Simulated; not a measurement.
**Quadrupolar parameters in BaCrO4**

The cell is an entry of the Crystallography Open Database (COD), ions relaxed with PBE at fixed cell.

Space group Pnma (No. 62); a = 9.1030, b = 5.5260, c = 7.3370 Å.

| site | Wyckoff | site symmetry | x | y | z |
| --- | --- | --- | --- | --- | --- |
| Ba | 4c | .m. | 0.1836 | 0.2500 | 0.1554 |
| Cr | 4c | .m. | 0.0576 | 0.2500 | 0.6937 |
| O9 | 4c | .m. | 0.8893 | 0.2500 | 0.6135 |
| O13 | 4c | .m. | 0.1828 | 0.2500 | 0.5322 |
| O17 | 8d | 1 | 0.0811 | 0.0072 | 0.8231 |

One atom of each set is listed.

The numbers come from a DFT calculation (PBE, plane waves and PAW, scalar-relativistic, 420 eV cutoff, Γ-centred 2×4×3 k-points, Fermi–Dirac smearing 0.02 eV).

C_Q = eQV_zz/h, which is 24.18 MHz for Q = 1 b and V_zz = 10²¹ V/m²; η = (V_xx − V_yy)/V_zz.

Ba-135: I = 3/2, Q = 153.0 mb; ⁵³Cr: I = 3/2, Q = -150.0 mb; O-17: I = 5/2, Q = -25.58 mb. Quadrupole moments are those of Pyykkö's year-2017 table.

```
site  atoms                               first shell  V_zz (10²¹ V/m²)     η  C_Q (MHz)
  Ba      4                       12 O at 2.72–3.31 Å              8.55  0.45       31.6
  Cr      4                        4 O at 1.64–1.66 Å             -1.47  0.28       5.34
  O9      4  1 Cr at 1.64 Å; also 3 Ba at 2.72–3.31 Å              2.35  0.33      -1.45
 O13      4  1 Cr at 1.64 Å; also 3 Ba at 2.76–3.15 Å              2.39  0.49      -1.48
 O17      8  1 Cr at 1.66 Å; also 3 Ba at 2.80–2.93 Å              2.82  0.46      -1.74
```

At O9, O13 and O17 V_zz points along its bond to Cr (within 6°) in each case.

Without spin–orbit coupling (the program notes it for Ba) the gradients can shift by some per cent, and by up to a factor of two, as the program warns.

Cost: the run behind this (24 atoms in its input) needed 70 s of wall time on 4 threads of Intel Xeon Platinum 8488C (Sapphire Rapids). The command was `dft run input.yaml --threads 4 --pin off --max-ram 8192MiB --backend cpu --events-out ev --progress --plain --runs-dir out`. The host was shared with other jobs. The program was a development build.
